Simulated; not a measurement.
**Calculated quadrupolar parameters for SrH₄O₃**

The cell is a Materials Project structure (computed, not necessarily an observed phase), atoms as given.

```cif
data_SrH4O3
_symmetry_space_group_name_H-M 'P2_1'
_symmetry_Int_Tables_number 4
_cell_length_a 3.6641
_cell_length_b 6.6215
_cell_length_c 6.1227
_cell_angle_alpha 90.000
_cell_angle_beta 90.024
_cell_angle_gamma 90.000
loop_
_atom_site_label
_atom_site_type_symbol
_atom_site_symmetry_multiplicity
_atom_site_Wyckoff_symbol
_atom_site_fract_x
_atom_site_fract_y
_atom_site_fract_z
Sr Sr 2 a 0.9991 0.7510 0.3701
H3 H 2 a 0.7881 0.8276 0.8785
H4 H 2 a 0.2071 0.8287 0.8786
H7 H 2 a 0.4946 0.5976 0.0308
H9 H 2 a 0.5013 0.6017 0.7052
O11 O 2 a 0.9974 0.8759 0.7862
O13 O 2 a 0.4983 0.7418 0.0568
O15 O 2 a 0.4999 0.5353 0.5643
```

One atom of each set is listed.

Level of theory: DFT, r2SCAN, plane waves and PAW, scalar-relativistic, 500 eV cutoff, Γ-centred 7×4×4 k-points, Fermi–Dirac smearing 0.02 eV.

C_Q = eQV_zz/h, which is 24.18 MHz for Q = 1 b and V_zz = 10²¹ V/m²; η = (V_xx − V_yy)/V_zz.

⁸⁷Sr: I = 9/2, Q = 305.0 mb; 2H: I = 1, Q = 2.858 mb; O-17: I = 5/2, Q = -25.58 mb. Q values from Pyykkö, Mol. Phys. 116, 1328 (2018).

| site | atoms | first shell | V_zz (10²¹ V/m²) | η | C_Q (MHz) |
| --- | --- | --- | --- | --- | --- |
| Sr | 2 | 8 O at 2.61–2.68 Å | 4.15 | 0.77 | 30.6 |
| H3 | 2 | 1 O at 1.01 Å; also 1 O at 1.63 Å | 2.51 | 0.12 | 0.174 |
| H4 | 2 | 1 O at 1.00 Å; also 1 O at 1.63 Å | 2.55 | 0.12 | 0.176 |
| H7 | 2 | 1 O at 0.97 Å | 4.36 | 0.02 | 0.301 |
| H9 | 2 | 1 O at 0.97 Å; also 1 O at 2.34 Å | 4.40 | 0.00 | 0.304 |
| O11 | 2 | 2 H at 1.00–1.01 Å, angle 100°; also 2 Sr at 2.66–2.68 Å | -10.94 | 0.79 | 6.76 |
| O13 | 2 | 1 H at 0.97 Å; also 2 H at 1.63 Å, 2 Sr at 2.65–2.66 Å | 13.18 | 0.12 | -8.15 |
| O15 | 2 | 1 H at 0.97 Å; also 4 Sr at 2.61–2.66 Å | 13.38 | 0.08 | -8.28 |

At H3, H4, H7 and H9 V_zz points along its bond to O (within 5°) in each case. At O13 and O15 V_zz points along its bond to H (within 2°) in each case.

Without spin–orbit coupling (the program notes it for Sr) the gradients can shift by some per cent, and by up to a factor of two, as the program warns. The lattice is static: at room temperature water may turn and average the couplings of its hydrogen.

Run time: the run behind this (16 atoms in its input) took 1.9 min (wall time) on one thread of Arm Neoverse V1. The command was `dft run input.yaml --threads 1 --pin off --max-ram 2560MiB --backend cpu --events-out ev --progress --plain --runs-dir out`. The host was shared with other jobs. The program was a development build.
